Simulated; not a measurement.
Relaxing Cd3As2

These are results of DFT PBE, scalar-relativistic, plane waves, PAW, not measurements. Cutoff 420 eV, Γ-centred k mesh, Gaussian smearing, no spin polarisation in the final step.

The start is a database structure of Cd3As2, space group P4_2/nmc (No. 137).

```
CELL_PARAMETERS angstrom
9.05900 0.00000 0.00000
0.00000 9.05900 0.00000
0.00000 0.00000 12.73162
ATOMIC_POSITIONS crystal
Cd 0.50000 0.74296 0.14700
Cd 0.75704 0.00000 0.64700
Cd 0.24296 0.00000 0.64700
Cd 0.00000 0.75704 0.35300
Cd 0.00000 0.24296 0.35300
Cd 0.50000 0.25704 0.14700
Cd 0.74296 0.50000 0.85300
Cd 0.25704 0.50000 0.85300
Cd 0.21424 0.50000 0.11901
Cd 0.78576 0.50000 0.11901
Cd 0.50000 0.21424 0.88099
Cd 0.00000 0.28576 0.61901
Cd 0.00000 0.71424 0.61901
Cd 0.28576 0.00000 0.38099
Cd 0.71424 0.00000 0.38099
Cd 0.50000 0.78576 0.88099
Cd 0.28182 0.50000 0.39711
Cd 0.71818 0.50000 0.39711
Cd 0.50000 0.28182 0.60289
Cd 0.00000 0.21818 0.89711
Cd 0.00000 0.78182 0.89711
Cd 0.21818 0.00000 0.10289
Cd 0.78182 0.00000 0.10289
Cd 0.50000 0.71818 0.60289
As 0.25666 0.25666 0.00000
As 0.24334 0.75666 0.50000
As 0.75666 0.24334 0.50000
As 0.74334 0.74334 0.00000
As 0.24334 0.24334 0.50000
As 0.25666 0.74334 0.00000
As 0.74334 0.25666 0.00000
As 0.75666 0.75666 0.50000
As 0.00000 0.50000 0.25975
As 0.00000 0.50000 0.75975
As 0.50000 0.00000 0.24025
As 0.50000 0.00000 0.74025
As 0.50000 0.50000 0.25703
As 0.00000 0.00000 0.75703
As 0.00000 0.00000 0.24297
As 0.50000 0.50000 0.74297
```

Steps on the 4×4×4 mesh (40 atoms). 4 of 5 steps are shown, and the free energy counts from the last. Trial steps that were taken back and renewals of the plane-wave basis can be among the rows.

| step | ΔF (meV/atom) | V (Å³/atom) | P (GPa) | largest force component (eV/Å) |
| --- | --- | --- | --- | --- |
| 1 | 3.9 | 26.12 | 1.55 | 0.032 |
| 2 | 4.4 | 27.81 | -1.26 | 0.085 |
| 3 | 0.2 | 26.91 | 0.07 | 0.016 |
| 5 | 0.0 | 26.94 | 0.00 | 0.009 |

A final relaxation ran on a 4×4×4 mesh. The relaxed crystal, P4_2/nmc (No. 137):

```
Cd As
1.0
     9.15839    0.00000    0.00000
     0.00000    9.15839    0.00000
     0.00000    0.00000   12.84756
Cd As
24 16
Direct
  0.50000 0.74383 0.14792
  0.75617 0.00000 0.64792
  0.24383 0.00000 0.64792
  0.00000 0.75617 0.35208
  0.00000 0.24383 0.35208
  0.50000 0.25617 0.14792
  0.74383 0.50000 0.85208
  0.25617 0.50000 0.85208
  0.21503 0.50000 0.11775
  0.78497 0.50000 0.11775
  0.50000 0.21503 0.88225
  0.00000 0.28497 0.61775
  0.00000 0.71503 0.61775
  0.28497 0.00000 0.38225
  0.71503 0.00000 0.38225
  0.50000 0.78497 0.88225
  0.28177 0.50000 0.39643
  0.71823 0.50000 0.39643
  0.50000 0.28177 0.60357
  0.00000 0.21823 0.89643
  0.00000 0.78177 0.89643
  0.21823 0.00000 0.10357
  0.78177 0.00000 0.10357
  0.50000 0.71823 0.60357
  0.25670 0.25670 0.00000
  0.24330 0.75670 0.50000
  0.75670 0.24330 0.50000
  0.74330 0.74330 0.00000
  0.24330 0.24330 0.50000
  0.25670 0.74330 0.00000
  0.74330 0.25670 0.00000
  0.75670 0.75670 0.50000
  0.00000 0.50000 0.25817
  0.00000 0.50000 0.75817
  0.50000 0.00000 0.24183
  0.50000 0.00000 0.74183
  0.50000 0.50000 0.25667
  0.00000 0.00000 0.75667
  0.00000 0.00000 0.24333
  0.50000 0.50000 0.74333
```

```
Volume per atom          : 26.94 Å³
Density                  : 6.00 g/cm³
Energy over the elements : -0.10 eV/atom
Gap on the 4×4×4 mesh    : 0 eV (a metal)
```

Formation energies are uncorrected and refer to the elements' standard structures at the same level.

The final run used a 4×4×4 mesh on its 40-atom cell and 0.10 eV smearing. For metals, differences of a few meV/atom aren't resolved.

Symmetry constrained the relaxation, so the result can be a saddle point.

The bands only touch here, so at this level the crystal is a zero-gap semiconductor or semimetal, not an ordinary metal; spin–orbit coupling, left out, can open or move such a gap.

Cost: 2 runs of about 110 core-minutes in all, on Arm Neoverse V1 (shared hosts).